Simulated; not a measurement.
# ZrAu2: one contact scaled

The task here is to estimate one member of a computed series from the others.

Method: DFT PBE, with the methods named in each step.

5 further runs of the same task are left out: 5 that didn't finish.

### The starting structure

It takes space group I4/mmm (No. 139, tetragonal). The conventional cell has a = 3.570 Å, b = 3.570 Å, c = 8.831 Å, α = 90.00°, β = 90.00°, γ = 90.00°. Zr (site symmetry 4/mmm) has 10 Au at 2.93 Å as nearest neighbours. Around Au (site symmetry 4mm) lie 5 Au at 2.91 to 2.97 Å and 5 Zr at 2.93 Å.

Coordinates:

```
CELL_PARAMETERS angstrom
-1.78522 1.78522 4.41547
1.78522 -1.78522 4.41547
1.78522 1.78522 -4.41547
ATOMIC_POSITIONS crystal
Zr 0.00000 0.00000 0.00000
Au 0.66832 0.66832 0.00000
Au 0.33168 0.33168 0.00000
```

Atoms are numbered in the order of the input: Zr1, Au2, Au3.

Set-up of the first run:

input.yaml

```yaml
crystal:
  lattice:
    - [-1.78522135, 1.78522135, 4.41547012]
    - [1.78522135, -1.78522135, 4.41547012]
    - [1.78522135, 1.78522135, -4.41547012]
  atoms:
    - { symbol: Zr, position: [0.0, 0.0, 0.0] }
    - { symbol: Au, position: [0.66831812, 0.66831812, 0.0] }
    - { symbol: Au, position: [0.33168188, 0.33168188, 0.0] }
kpoints:
  mp_grid: { grid: [12, 12, 12] }
scf:
  occupations: { method: fermi_dirac, width: 0.05 }
hamiltonian:
  xc: pbe
  pseudopotentials: { kind: all_electron, lapw: { basis_error: 0.001 } }
output:
  forces: true
  stress: true
  eigenvalues: true
  populations: true
```

The run is started by

```
$ dft run input.yaml --threads 1 --pin off --max-ram 3072MiB --backend cpu --events-out ev --progress --plain --runs-dir out
```

Steps of the session up to this table: The bond as given, LAPW; Shortest bond scaled by 1, PAW; Shortest bond scaled by 1, crystal datasets; Shortest bond scaled by 0.82, PAW; Shortest bond scaled by 0.76, PAW; Shortest bond scaled by 0.64, PAW; Shortest bond scaled by 0.58, PAW; Shortest bond scaled by 0.58, PAW (level accurate).

One table of the session follows, with a row left open; its other results are not shown here.

```
              method  length (Å)  force along the bond (eV/Å)  pressure (GPa)  largest force (eV/Å)
                LAPW       2.908                        0.012            2.39                 0.023
                 PAW       1.687                       87.256          151.93                87.260
                 PAW       1.861                       45.481           87.07                45.488
                 PAW       2.210                       11.693           25.86                11.711
                 PAW       2.384                            ?               ?                     ?
                 PAW       2.908                        0.012            2.40                 0.024
PAW (level accurate)       1.687                       89.031          154.97                89.035
    crystal datasets       2.908                        0.012            2.40                 0.024
```

Estimate the missing values for PAW, 2.384.

**Answer.** force along the bond (eV/Å): 5.712; pressure (GPa): 13.10; largest force (eV/Å): 5.737. In the column «force along the bond (eV/Å)» it lies between crystal datasets, 2.908 (0.012) and PAW, 2.210 (11.693).

Limits of these values: Warnings in the runs' records: gradients without spin orbit, crystal datasets made.

Time and hardware: 8 timed runs behind this (inputs of 3 atoms) needed 13 s to 2.6 min of wall time each (median 38 s), on one thread of Arm Neoverse V2. The hosts were shared, so the times are rough. The program was a development build.
